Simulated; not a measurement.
# As2O5 — 75As NMR of the central transition

Cell: a Materials Project structure (computed, not necessarily an observed phase).

Space group P4_12_12 (No. 92); a = 8.6186, c = 4.6339 Å.

| site | Wyckoff | site symmetry | x | y | z |
| --- | --- | --- | --- | --- | --- |
| As1 | 4a | ..2 | 0.5979 | 0.5979 | 0.5000 |
| As2 | 4a | ..2 | 0.2159 | 0.2159 | 0.5000 |
| O9 | 8b | 1 | 0.9764 | 0.7553 | 0.0739 |
| O11 | 8b | 1 | 0.2356 | 0.3451 | 0.2296 |
| O12 | 4a | ..2 | 0.5560 | 0.4440 | 0.7500 |

One atom of each set is listed.

Level of theory: DFT, PBE, plane waves and PAW, scalar-relativistic, 420 eV cutoff, Γ-centred 3×3×5 k-points, Fermi–Dirac smearing 0.02 eV.

75As has I = 3/2 and Q = 311.0 mb (Pyykkö 2018); at 23.5 T its Larmor frequency is ν₀ = 171.9 MHz. Only the quadrupole interaction is simulated: positions count from each site's isotropic chemical shift, and shift anisotropy, dipolar and J coupling are left out.

**Question.** Give C_Q, η, the quadrupolar product P_Q = |C_Q|(1 + η²/3)^½, the second-order isotropic shift and the breadth of the pattern (static powder) for each As site.

**Answer.** 

```tsv
site	first shell	C_Q (MHz)	η	P_Q (MHz)	δ_QIS (ppm)	breadth (kHz)
As1	6 O at 1.80–1.85 Å	15.0	0.74	16.4	-226	287
As2	4 O at 1.68–1.71 Å	33.4	0.46	34.5	-1008	1192
```

δ_QIS = −(ν_Q²/30ν₀²)[I(I+1) − 3/4](1 + η²/3) × 10⁶ ppm with ν_Q = 3|C_Q|/[2I(2I−1)]; it falls as 1/B₀² in ppm, and the breadth as 1/B₀ in kHz.

At this cell the PBE pressure is 7 GPa, so with PBE the cell would grow if it were relaxed. The entry's cell may itself be off. The largest force is 0.5 eV/Å, so the atoms aren't at the calculated equilibrium and relaxing them would move these values.

The run took 87 s of wall time (87 s of CPU time) and 0.78 GiB at its peak, on 1 thread of Arm Neoverse V2 (aarch64; 8 cores open to the job, memory cap 2.5 GiB, no GPU), a shared host with a load of 0.5 a core.
